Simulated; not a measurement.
**CuO under changes of volume**

One of the cells (10.163 Å³/atom); the others are scaled copies at fixed shape and fractional positions:

```
Cu O
1.0
     2.34465   -1.71340    0.00000
     2.34465    1.71340    0.00000
    -0.86055    0.00000    5.05944
Cu O
2 2
Direct
  0.00320 0.49680 0.00000
  0.49680 0.00320 0.50000
  0.57140 0.40560 0.25370
  0.40560 0.57140 0.75370
```

- Program: an electronic-structure code
- Functional: PBE
- Potentials or basis: NC
- Cutoff: 1252 eV (not typed: the program's choice for these potentials)
- k mesh: 10 × 10 × 5
- Occupations: fermi-dirac, width 0.05 eV
- Spin: no spin polarisation

| volume (Å³/atom) | energy over the lowest point (meV/atom) | pressure (GPa) | largest force (eV/Å) |
| --- | --- | --- | --- |
| 9.553 | ? | ? | ? |
| 9.756 | 30.33 | 14.1 | 0.897 |
| 9.959 | 15.31 | 9.7 | 0.829 |
| 10.163 | 5.61 | 5.7 | 0.766 |
| 10.366 | 0.67 | 2.2 | 0.725 |
| 10.569 | 0.00 | -1.0 | 0.714 |
| 10.772 | 3.14 | -3.8 | 0.709 |

Question: What does the run at 9.553 Å³/atom give?

Answer: Energy over the lowest point 51.28 meV/atom; pressure 19.1 GPa; largest force 0.970 eV/Å.

Worked out: A Birch-Murnaghan fit of order 3 (a polynomial in V^(-2/3)) to the other rows has its minimum at 10.50 Å³/atom with B0 = V·E''(V) = 161 GPa and B' = 4.7 at fixed shape and positions, which overstates the stiffness. It gives 51.27 meV/atom at 9.553 Å³/atom, against the run's 51.28, and -dE/dV = 19.1 GPa, against 19.1.

Energies are extrapolated to zero smearing.

Caveats: the run has no spin polarisation.

Timing: 7 timed runs behind this (PBE single point; inputs of 4 atoms) took 20 to 35 s of wall time each (median 23 s), on 2 threads of Arm Neoverse V2. Launch command: `dft run input.yaml --threads 2 --pin off --max-ram 5632MiB --backend cpu --events-out ev --progress --plain --runs-dir out`. The hosts were shared, and the program was a development build.
